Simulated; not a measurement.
## 4 guesses for InP3 and where they end

Level of theory: DFT PBE, scalar-relativistic, plane waves, PAW. Settings: cutoff 420 eV, Γ-centred meshes spaced at most about 0.3 Å⁻¹, and about 0.25 Å⁻¹ or finer for metals (2π included), Gaussian smearing. No spin polarisation in the final relaxations.

Each guess was relaxed in cell and atoms at zero pressure, within the symmetry of its start. All energies are static (0 K, no zero-point motion). Coordination counts P atoms around In (those within 1.25 times the shortest such distance or 1.15 times the sum of covalent radii; a plus sign parts nearer from farther groups).

```
guess                   made from  start group  V start (Å³/atom)           end group  V end (Å³/atom)  coordination at the end  gap on mesh (eV)  E over the lowest end (meV/atom)
    1                 random cell       P4/mmm               25.1              P4/mmm             29.1                     In 2                 0                               871
    2                 random cell       P6/mmm               22.3  P6/mmm (anti-Li3N)             25.3                   In 2+6                 0                              1258
    3  a cell as deposited in COD         R-3m               19.8                R-3m             20.8                   In 3+3                 0                                 0
    4                 random cell         Pmmm               24.5                   ?                ?                        ?                 ?                                 ?
```

Guess 4 as it starts:

```
CELL_PARAMETERS angstrom
3.51359 0.00000 0.00000
0.00000 3.66767 0.00000
0.00000 0.00000 7.61117
ATOMIC_POSITIONS crystal
In 0.00000 0.00000 0.00000
P 0.00000 0.50000 0.00000
P 0.00000 0.00000 0.23125
P 0.00000 0.00000 0.76875
```

Problem. Fill in the missing row: what does this guess relax into, and where does it rank?

Solution. It ends in space group Pmmm (No. 47), with a = 2.639 Å, b = 5.363 Å, c = 7.982 Å, 28.2 Å³/atom and no gap. It lies 0.73 eV/atom over the lowest end, above guess 3 and below guess 1. Counting P atoms around In, this end has In 2+2 and the lowest (guess 3) has In 3+3. This end holds P–P pairs (shortest 2.05 Å); the lowest (guess 3) holds P–P units of three or more atoms (shortest 2.22 Å).

Space group Pmmm (No. 47). a = 2.639 Å, b = 5.363 Å, c = 7.982 Å, α = 90.00°, β = 90.00°, γ = 90.00°
| atom | site | symmetry | x | y | z |
| --- | --- | --- | --- | --- | --- |
| In | 1a | mmm | 0.0000 | 0.0000 | 0.0000 |
| P | 1e | mmm | 0.0000 | 0.5000 | 0.0000 |
| P | 2q | mm2 | 0.0000 | 0.0000 | 0.3715 |

Formation energies are uncorrected and refer to the elements' standard structures at the same level. The references include black phosphorus.

Problem. Is the lowest end bound against the elements?

Solution. Yes: its formation energy is −0.09 eV/atom. Whether it is stable depends on the other phases of the system, which aren't compared here.

The reference form of P is held partly by dispersion forces, which this level lacks. With atoms moved at random, R-3m came back. Other cells relaxed within their symmetry can be saddle points. Some structure types and database cells were kept out of the candidates from the start, so a known form may be missing.

The R-3m end wins by a wide margin, probably because it lets phosphorus bond as it prefers. Its shortest P–P distance, 2.22 Å, is that of an ordinary single bond, and linked P atoms can share electrons among themselves while taking up charge from indium. In the Pmmm end the pairs have closed up to 2.05 Å, which suggests multiple bonding. This is a poor exchange for phosphorus, whose π bonds are weak compared with the σ bonds they replace. That cell also repeats every 2.639 Å along a, forcing In atoms into unusually close contact, so strain probably adds to its energy.

Neither density nor coordination alone explains the ranking: the P6/mmm end is denser than the Pmmm and P4/mmm ends and has more P neighbours around In than any other, yet lies highest. The absence of a gap in R-3m doesn't firmly establish a metal, since a semilocal functional can close a small gap.

Timing: 4 of the runs behind this (PBE cell relaxation; inputs of 4 to 8 atoms) took 41 s to 1.8 min of wall time each, on one thread of Intel Xeon Platinum 8488C (Sapphire Rapids). Launch command: `dft run input.yaml --threads 1 --pin off --max-ram 2560MiB --backend cpu --events-out ev --progress --plain --runs-dir out`. The hosts were shared, and the program was a development build.
